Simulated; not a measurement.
TbAu:

```
Au Tb
1.0
     3.57600    0.00000    0.00000
     0.00000    3.57600    0.00000
     0.00000    0.00000    3.57600
Au Tb
1 1
Direct
  0.00000 0.00000 0.00000
  0.50000 0.50000 0.50000
```

Alike in all runs: program unnamed; functional PBE; potentials or basis built-in PAW; cutoff 420 eV (not typed: the program's choice for these potentials); k mesh 8 × 8 × 8; occupations fermi-dirac, width 0.05 eV.

Starts and where they ended:

```tsv
start	free energy over the lowest (meV/atom)	net moment (μB)	site or absolute moments (μB)	gap
collinear spin, ferromagnetic start of up to 6 μB	0.0	5.82	Au -0.01; Tb +5.77	none (metal or under the smearing width)
collinear spin, random start of up to 0.35 μB	0.0	5.82	Au -0.01; Tb +5.77	none (metal or under the smearing width)
no spin polarisation	2667.4	-	-	none (metal or under the smearing width)
```

Allowing spin polarisation gains 2667 meV/atom. A still lower state may exist.

Caveats: without U or exact exchange the f levels are misplaced, which can close gaps and shift moments and volumes; the magnetic or orbital state may not be the lowest (some runs).

Time and hardware: 3 timed runs behind this (PBE single point; inputs of 2 atoms) took 2.4 to 88 s of wall time each, on 2 threads of Arm Neoverse V1. Launch command: `dft run input.yaml --threads 2 --pin off --max-ram 5632MiB --backend cpu --events-out ev --progress --plain --runs-dir out`. The hosts were shared, and the program was a development build.
